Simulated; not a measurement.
# BaTa2O6 (P4/mmm): the equilibrium volume

At what volume is BaTa2O6 (P4/mmm) free of pressure?

Method: DFT PBE, scalar-relativistic, plane waves, PAW.

1 further run of the same task is left out (set aside as unsound or not needed).

### Step 1. The structure to begin with

The structure is tetragonal, space group P4/mmm (No. 123). Conventional cell: a = 4.013 Å, b = 4.013 Å, c = 8.118 Å, α = 90.00°, β = 90.00°, γ = 90.00°. Ba (site symmetry 4/mmm) has 12 O at 2.77 to 2.84 Å as nearest neighbours. O (site symmetry 4/mmm) has 2 Ta at 1.94 Å as nearest neighbours. Around O (site symmetry 4/mmm) lie 2 Ta at 2.12 Å and 4 Ba at 2.84 Å. O (site symmetry 2mm) is surrounded by 2 Ta at 2.02 Å and 2 Ba at 2.77 Å. Around Ta (site symmetry 4mm) lie 6 O at 1.94 to 2.12 Å.

Structure file:

```
Ba O Ta
1.0
     4.01260    0.00000    0.00000
     0.00000    4.01260    0.00000
     0.00000    0.00000    8.11812
Ba O Ta
1 6 2
Direct
  0.00000 0.00000 0.00000
  0.50000 0.50000 0.50000
  0.50000 0.50000 0.00000
  0.00000 0.50000 0.76513
  0.50000 0.00000 0.23487
  0.50000 0.00000 0.76513
  0.00000 0.50000 0.23487
  0.50000 0.50000 0.26056
  0.50000 0.50000 0.73944
```

### Step 2. At the starting volume (PBE, 4×4×2 mesh)

The input, input.yaml:

```yaml
crystal:
  lattice:
    - [4.0126015035, 0.0, 0.0]
    - [0.0, 4.0126015035, 0.0]
    - [0.0, 0.0, 8.1181235655]
  atoms:
    - { symbol: Ba, position: [0.0, 0.0, 0.0] }
    - { symbol: O, position: [0.5, 0.5, 0.5] }
    - { symbol: O, position: [0.5, 0.5, 0.0] }
    - { symbol: O, position: [0.0, 0.5, 0.7651308338] }
    - { symbol: O, position: [0.5, 0.0, 0.2348691662] }
    - { symbol: O, position: [0.5, 0.0, 0.7651308338] }
    - { symbol: O, position: [0.0, 0.5, 0.2348691662] }
    - { symbol: Ta, position: [0.5, 0.5, 0.2605576052] }
    - { symbol: Ta, position: [0.5, 0.5, 0.7394423948] }
basis:
  ecutwfc: 420
kpoints:
  mp_grid: { grid: [4, 4, 2] }
hamiltonian:
  xc: pbe
scf:
  occupations: { method: gaussian, width: 0.1 }
output:
  forces: true
  stress: true
  eigenvalues: true
```

The run is started by

```sh
> dft run input.yaml --threads 8 --pin off --max-ram 14336MiB --backend cpu --events-out ev --progress --plain --runs-dir out
```

The runs that follow: Full relaxation.

Q: Predict the outcome of this session. Wanted: volume; pressure; conventional cell; gap on the mesh.

**Answer**, as computed:

| quantity | value |
| --- | --- |
| volume | 14.423 Å³/atom |
| pressure | 0.00 GPa |
| conventional cell | a = 3.995 Å, b = 3.995 Å, c = 8.135 Å, α = 90.00°, β = 90.00°, γ = 90.00° |
| gap on the mesh | 2.23 eV |

In words: Over the 2 runs shown the cell moved from 14.52 to 14.42 Å³/atom, a change of -0.7 %, where the pressure is zero within 0.01 GPa. Spin–orbit coupling is left out, though the cell holds Ta; in elements this heavy it can shift levels and gaps by tenths of an eV.

These are semilocal Kohn-Sham gaps, which aren't the measured quantity. Such gaps usually fall short of the measured ones.

Wall-clock times with 9 atoms in the input: PBE single point, 1.6 s; PBE cell relaxation, 11 s. They ran on 8 threads of Arm Neoverse V2. The times give a sense of scale, and aren't a controlled comparison. The hosts were shared, and the program was a development build.
